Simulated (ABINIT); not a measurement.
TaSeS:

```xyz
3
Lattice="3.4333 0.0000 0.0000 -1.7167 2.9733 0.0000 0.0000 0.0000 6.3999" Properties=species:S:1:pos:R:3 pbc="T T T"
Ta    0.0000    0.0000    0.0678
Se    1.7167    0.9911    4.7610
S     0.0000    1.9822    1.5712
```

The cell comes from a database or a generator and needn't be the stable form of this composition.

| Quantity | Value |
| --- | --- |
| Program | ABINIT 10.8.3 (patched build) |
| Task | single point |
| Functional | PBE |
| Potentials or basis | JTH PAW PBE v2.0 |
| Cutoff | 544 eV |
| k mesh | 9 × 9 × 4 |
| Occupations | fermi-dirac, width 0.05 eV |
| Spin | no spin polarisation |

On this cell: pressure -0.5 GPa; largest force 0.174 eV/Å; band gap on the k mesh none (metal or under the smearing width).

The same run follows on a disturbed copy (atoms moved at random, drawn with an rms of 0.05 Å):

```
Ta Se S
1.0
     3.43333    0.00000    0.00000
    -1.71666    2.97335    0.00000
     0.00000    0.00000    6.39995
Ta Se S
1 1 1
Direct
  0.02318 0.01582 0.01090
  0.66014 0.33410 0.74662
  0.33711 0.67548 0.24853
```

Task: What changes?

Result: The energy (extrapolated to zero smearing) moves by +7.6 meV/atom; pressure -0.3 GPa; largest force 0.652 eV/Å; band gap on the k mesh none (metal or under the smearing width).

Forces in eV/Å, atoms in the order of the input:
```
Ta  -0.468 -0.226  0.393
Se   0.310  0.199 -0.052
S    0.159  0.027 -0.341
```

Stress tensor (GPa, compression positive):
```
-0.05  0.27 -0.69
 0.27 -0.58 -0.70
-0.69 -0.70 -0.41
```

Caveats: this functional lacks dispersion, which binds the layers, so the pressure and a relaxed spacing across them are unreliable (some runs).

Timing: of two timed runs behind this (PBE single point; inputs of 3 atoms), the shorter needed 64 s of wall time and the longer 3.9 min, on one thread of Arm Neoverse V1. Launch command: `abinit run.abi > log 2>&1`. The hosts were shared with other jobs, which can slow a run.
